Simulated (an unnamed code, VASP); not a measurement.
## MgF2 in VASP and in the unnamed code

```
Mg F
1.0
     5.01234    0.00000    0.00000
     0.00000    5.01234    0.00000
     0.00000    0.00000    5.01234
Mg F
4 8
Direct
  0.00000 0.50000 0.50000
  0.50000 0.50000 0.00000
  0.50000 0.00000 0.50000
  0.00000 0.00000 0.00000
  0.33993 0.16007 0.83993
  0.16007 0.83993 0.33993
  0.83993 0.33993 0.16007
  0.66007 0.66007 0.66007
  0.33993 0.33993 0.33993
  0.16007 0.66007 0.83993
  0.83993 0.16007 0.66007
  0.66007 0.83993 0.16007
```

The cell comes from a database or a generator and needn't be the stable form of this composition.

Alike in both runs: task single point; functional PBE; dispersion D3(BJ); k mesh 4 × 4 × 4; occupations gaussian, width 0.1 eV; no spin polarisation.

|  | VASP | unnamed code |
| --- | --- | --- |
| version | VASP 6.6.1 | unnamed code |
| potentials or method | VASP PAW PBE potentials, release 64 (Mg, F) | scalar-relativistic, plane waves, PAW |
| plane-wave cutoff (eV) | 520 | 420 |
| valence electrons in the cell | 64 | 96 |

```csv
,VASP,unnamed code,unnamed code less VASP
gap on the k mesh at the Fermi level (eV),6.69,6.73,+0.046
least direct gap on the mesh (eV),6.69,6.73,+0.046
pressure (GPa),-3.0,-2.1,+0.96
```

The two sets of potentials don't hold the same shells in valence.

A hybrid or GW would open this gap; PBE tends to underestimate it.

Run times:

- unnamed code: 0.48 s of wall time on 8 threads of an Intel Xeon 6975P-C (Granite Rapids), started by `dft run input.yaml --threads 8 --pin off --max-ram 22528MiB --backend cpu --events-out ev --progress --plain --runs-dir out`.

Each time is that of a single run on a shared host, so it is rough. A run may also have computed things that aren't shown. The unnamed code was a development build. These times show the scale of the cost.
